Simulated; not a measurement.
ZrS3 under changes of volume

One of the cells (21.559 Å³/atom); the others are scaled copies at fixed shape and fractional positions:

```
Zr S
1.0
     5.17848    0.00000    0.00000
     0.00000    3.65162    0.00000
    -1.18822    0.00000    9.12082
Zr S
2 6
Cartesian
  3.2901 0.9129 3.1760
  0.7002 2.7387 5.9448
  2.2588 2.7387 1.6070
  1.7315 0.9129 7.5138
  3.2899 2.7387 5.0419
  0.7004 0.9129 4.0789
  -0.3281 0.9129 7.5164
  4.3184 2.7387 1.6044
```

The cell comes from a database or a generator and needn't be the stable form of this composition.

| Item | Value |
| --- | --- |
| Program | unnamed code |
| Functional | LDA |
| Potentials or basis | built-in PAW |
| Cutoff | 420 eV (not typed: the program's choice for these potentials) |
| k mesh | 5 × 7 × 3 |
| Occupations | fermi-dirac, width 0.05 eV |
| Spin | no spin polarisation |

```tsv
volume (Å³/atom)	energy over the lowest point (meV/atom)	pressure (GPa)	gap on the mesh (eV)	largest force (eV/Å)
20.266	1.08	1.5	0.93	1.055
20.697	0.00	-0.7	0.96	0.719
21.128	4.56	-2.7	0.99	0.440
21.559	14.19	-4.5	1.01	0.305
21.990	?	?	?	?
22.422	46.62	-7.5	1.05	0.625
22.853	68.53	-8.8	1.07	0.851
```

Question: What does the run at 21.990 Å³/atom give?

Answer: Energy over the lowest point 28.37 meV/atom; pressure -6.1 GPa; gap on the mesh 1.03 eV; largest force 0.413 eV/Å.

Worked out: A Birch-Murnaghan fit of order 3 (a polynomial in V^(-2/3)) to the other rows has its minimum at 20.56 Å³/atom with B0 = V·E''(V) = 103 GPa and B' = 4.2 at fixed shape and positions, which overstates the stiffness. It gives 28.34 meV/atom at 21.990 Å³/atom, against the run's 28.37, and -dE/dV = -6.0 GPa, against -6.1. A straight line through the other rows of the gap, of slope 1.14 eV per unit of ln V, gives 1.03 eV, against the run's 1.03.

Energies are extrapolated to zero smearing.

Caveats: odd divisions of the mesh miss points on the zone boundary, where band edges often lie, so the gap on the mesh can be too wide; the PAW data sets come from PBE, with cores solved anew for the run's functional, which leaves a small shift of forces and pressure; forces of over 1 eV/Å show positions far from the minimum, so gaps and moduli don't describe the material at rest (some runs).

A mesh can miss the band edges. Spin-orbit coupling on Zr is left out.

Run times: 7 timed runs behind this (LDA single point; inputs of 8 atoms) took 3.5 to 5.4 s of wall time each (median 4 s), on 4 threads of Intel Xeon Platinum 8488C (Sapphire Rapids). Launch command: `dft run input.yaml --threads 4 --pin off --max-ram 11264MiB --backend cpu --events-out ev --progress --plain --runs-dir out`. The hosts were shared with other jobs. The program was a development build.
